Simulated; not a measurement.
Input of a run:

File input.yaml:

```yaml
crystal:
  lattice:
    - [3.9, 0.0, 0.0]
    - [0.0, 3.9, 0.0]
    - [0.0, 0.0, 3.9]
  atoms:
    - { symbol: Pt, position: [0.5, 0.5, 0.0] }
    - { symbol: Pt, position: [0.5, 0.0, 0.5] }
    - { symbol: Pt, position: [0.0, 0.5, 0.5] }
    - { symbol: Ag, position: [0.0, 0.0, 0.0] }
hamiltonian:
  xc: pbesol
  pseudopotentials: { kind: paw }
kpoints:
  mp_grid: { grid: [6, 6, 6] }
scf:
  occupations: { method: fermi_dirac, width: 0.05 }
phonons:
  method: dfpt
```

Potentials or basis: built-in PAW.

Run with:

```sh
$ dft run input.yaml --threads 2 --pin off --max-ram 5632MiB --backend cpu --events-out ev --progress --plain --runs-dir out
```

Question: What does it give for the highest phonon frequency at Γ?

Answer: 219 cm⁻¹.

Question: Predict the band gap on the k mesh.

Answer: None (metal or under the smearing width).

Phonon frequencies in cm⁻¹ (negative: imaginary):
```
              q point                                frequencies
(0.000, 0.000, 0.000)  0 0 0 128 128 128 140 140 140 219 219 219
```

 Spin-orbit coupling is left out, which matters for the levels of Pt.

A run of the PBEsol phonon calculation behind this took 38 s (wall time) on 2 threads of Arm Neoverse V2, with a peak memory of 0.75 GiB. The host was shared with other jobs. The program was a development build.
